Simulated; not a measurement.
## H interstitial in AlGaN2

Computed with DFT PBE, scalar-relativistic, plane waves, PAW. Run with 420 eV cutoff, 2×2×2 k-mesh, Gaussian smearing of 0.01 eV, collinear spin in charge 0 alone.

Host crystal, relaxed:

```
Al Ga N
1.0
     3.17222    0.00000    0.00000
    -1.58611    2.74722    0.00000
     0.00000    0.00000    5.14278
Al Ga N
1 1 2
Direct
  0.00000 0.00000 0.99930
  0.66667 0.33333 0.49727
  0.66667 0.33333 0.11166
  0.00000 0.00000 0.62817
```

Supercell of 12 atoms, rows in host cell vectors: 0 0 1; 1 2 0; -2 -1 0. Atoms relax at the host's cell, keeping the symmetry that the supercell leaves at the site. The cell is small, so energies carry finite-size errors of tenths of an eV. The host's Kohn–Sham gap is 2.69 eV. Atoms are taken from and returned to the elements' standard states. Charged cells are corrected for image charges with the computed static dielectric tensor (mean 9.7) and aligned with the host's potential at far atoms (alignment terms reach 0.20 eV; the program doubts the alignment in some charges, where it is up to 0.20 eV). No band-filling term is added, and the Fermi level counts from the host's valence band top.

Defect: H interstitial set at (0.312, 0.625, 0.292) of the host cell. In charge +1 some atom moved by up to 0.8 Å, so the relaxed defect can differ in kind from the start. Before relaxation its nearest neighbours are 2 N at 2.00 Å, 2 Ga at 2.07 Å, 1 N at 2.15 Å, 1 Ga at 2.21 Å, 1 Al at 2.28 Å.

```tsv
charge	E_f at the valence band top (eV)	over the neutral state (eV)	moment (μB)	largest move (Å)	atoms near the site
+1	1.19	-1.70	0.00	0.84	2 N at 1.47 Å, 1 Al at 1.73 Å
0	2.89	0.00	0.75	0.27	3 Ga at 1.98 Å, 2 N at 2.19 Å, 1 N at 2.20 Å, 3 N at 2.39 Å
-1	4.79	1.90	0.00	0.46	3 Ga at 1.82 Å, 3 N at 2.33 Å, 3 N at 2.35 Å
```

Among the charges computed the stable one is +1 at the valence band top, changing to 0 at 1.70 eV, changing to -1 at 1.90 eV. Other sites of the defect weren't tried. Fractional moments come from partly filled bands of the small cell.

Cost: 4 runs of about 1.3 core-minutes in all, on Intel Xeon (Ice Lake) (shared hosts).